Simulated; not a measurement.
**Energy ranking of Se structures**

Computed with DFT r2SCAN, scalar-relativistic, plane waves, PAW. All cells share a 500 eV cutoff and Γ-centred k meshes spaced at most 0.3 Å⁻¹ (0.19 for metals, 2π included).

These are static lattice energies at zero pressure. Larger cells and other orderings weren't all tried, so the list isn't exhaustive. For metals, differences of a few meV/atom aren't resolved. No dispersion correction is applied, so the spacing between layers, chains or molecules is poorly fixed, and with it the volume and density (Se P3_121, Se R-3, Se I4/mmm, Se Pnnm, Se Cmcm). No run is spin-polarised.

```
 #                 started from         space group  atoms  V (Å³/atom)  ΔE (meV/atom)  gap on mesh (eV)
 1                database cell    P3_121 (No. 152)      3         29.3              0              1.34
 2                database cell       R-3 (No. 148)      6         29.8             22              1.73
 3                database cell       Pbam (No. 55)      4         26.4            164              0.00
 4  alpha-gallium type, changed    I4/mmm (No. 139)      2         28.2            188              0.00
 5                database cell       Pnnm (No. 58)      4         26.8            193              0.00
 6                database cell       Cmcm (No. 63)      2         26.2            214              0.00
 7  samarium (9R) type, changed      R-3m (No. 166)      3         25.5            224              0.46
 8            simple cubic type     Pm-3m (No. 221)      1         22.3            255              0.00
 9   indium (bct) type, changed    I4/mmm (No. 139)      1         26.5            271              0.00
10    alpha-boron type, changed      R-3m (No. 166)     12         27.4            294              0.00
11        black phosphorus type       Cmce (No. 64)      4         32.0            295              0.00
12       beta-tin type, changed  I4_1/amd (No. 141)      2         24.3            341              0.00
13           dhcp type, changed  P6_3/mmc (No. 194)      4         22.3            386              0.00
14    lonsdaleite type, changed  P6_3/mmc (No. 194)      4         38.1            419              0.00
15            hcp type, changed  P6_3/mmc (No. 194)      2         22.1            460              0.00
16        simple hexagonal type    P6/mmm (No. 191)      1         24.1            500              0.00
17       graphite type, changed  P6_3/mmc (No. 194)      4         25.3            535              0.00
18          omega type, changed    P6/mmm (No. 191)      3         30.8            620              0.00
19                 diamond type     Fd-3m (No. 227)      2         31.1            671              0.00
20                     bcc type     Im-3m (No. 229)      1         20.2            721              0.00
21                     fcc type     Fm-3m (No. 225)      1         20.4            901              0.00
22     beta-tungsten (A15) type     Pm-3n (No. 223)      8         20.8            926              0.00
```

The lowest structure: Space group P3_121 (No. 152), trigonal, a = 4.506 Å, c = 4.991 Å. Se is coordinated by 2 Se at 2.37 Å.

```cif
data_structure
_symmetry_space_group_name_H-M 'P3_121'
_symmetry_Int_Tables_number 152
_cell_length_a 4.5064
_cell_length_b 4.5064
_cell_length_c 4.9911
_cell_angle_alpha 90.000
_cell_angle_beta 90.000
_cell_angle_gamma 120.000
_cell_volume 87.78
loop_
_atom_site_label
_atom_site_type_symbol
_atom_site_symmetry_multiplicity
_atom_site_Wyckoff_symbol
_atom_site_fract_x
_atom_site_fract_y
_atom_site_fract_z
_atom_site_occupancy
Se1 Se 3 a 0.21706 0.00000 0.33333 1
```

The second: Space group R-3 (No. 148), trigonal, a = 11.360 Å, c = 4.793 Å. Se has 2 Se at 2.37 Å.

Timing: 31 of the runs behind this (r2SCAN cell relaxation) took 12 s to 23 min of wall time each (median 2 min), on 1 to 4 threads of various AMD EPYC, Arm Neoverse and Intel Xeon processors (where recorded). Some hosts were shared, so the times are rough. The program was a development build.
